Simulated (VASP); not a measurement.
**Na2CdSn under changes of volume**

One of the cells (27.799 Å³/atom); the others are scaled copies at fixed shape and fractional positions:

```
Sn Cd Na
1.0
     5.02305    0.00000    0.00000
    -2.51152    4.35009    0.00000
     0.00000    0.00000   10.17796
Sn Cd Na
2 2 4
Cartesian
  2.5115 1.4500 2.5445
  0.0000 2.9001 7.6335
  0.0000 0.0000 7.6335
  0.0000 0.0000 2.5445
  2.5115 1.4500 5.9195
  0.0000 2.9001 0.8305
  2.5115 1.4500 9.3474
  0.0000 2.9001 4.2585
```

| Property | Result |
| --- | --- |
| Program | VASP 6.6.1 |
| Functional | PBE |
| Potentials or basis | VASP PAW PBE potentials, release 64 (Sn_d, Cd, Na_pv) |
| Cutoff | 520 eV |
| k mesh | 6 × 6 × 3 |
| Occupations | fermi-dirac, width 0.05 eV |
| Spin | no spin polarisation |

```csv
volume (Å³/atom),energy over the lowest point (meV/atom),pressure (GPa),largest force (eV/Å)
25.619,?,?,?
26.164,15.27,2.3,0.039
26.709,8.62,1.6,0.026
27.799,1.23,0.5,0.005
28.345,0.00,0.1,0.003
28.890,0.31,-0.3,0.011
```

Problem. What does the run at 25.619 Å³/atom give?

Solution. Energy over the lowest point 24.38 meV/atom; pressure 3.0 GPa; largest force 0.054 eV/Å.

Worked out: A Birch-Murnaghan fit of order 3 (a polynomial in V^(-2/3)) to the other rows has its minimum at 28.51 Å³/atom with B0 = V·E''(V) = 22 GPa and B' = 4.6 at fixed shape and positions, which overstates the stiffness. It gives 24.15 meV/atom at 25.619 Å³/atom, against the run's 24.38, and -dE/dV = 3.0 GPa, against 3.0.

Energies are extrapolated to zero smearing.

Run times: 6 timed runs behind this (PBE equation of state; inputs of 8 atoms) took 1.7 to 3.1 min of wall time each (median 2.7 min), on one MPI rank of Intel Xeon Platinum 8488C (Sapphire Rapids). Launch command: `mpirun -np 1 vasp_std > vasp.out`. The hosts were shared with other jobs, which can slow a run.
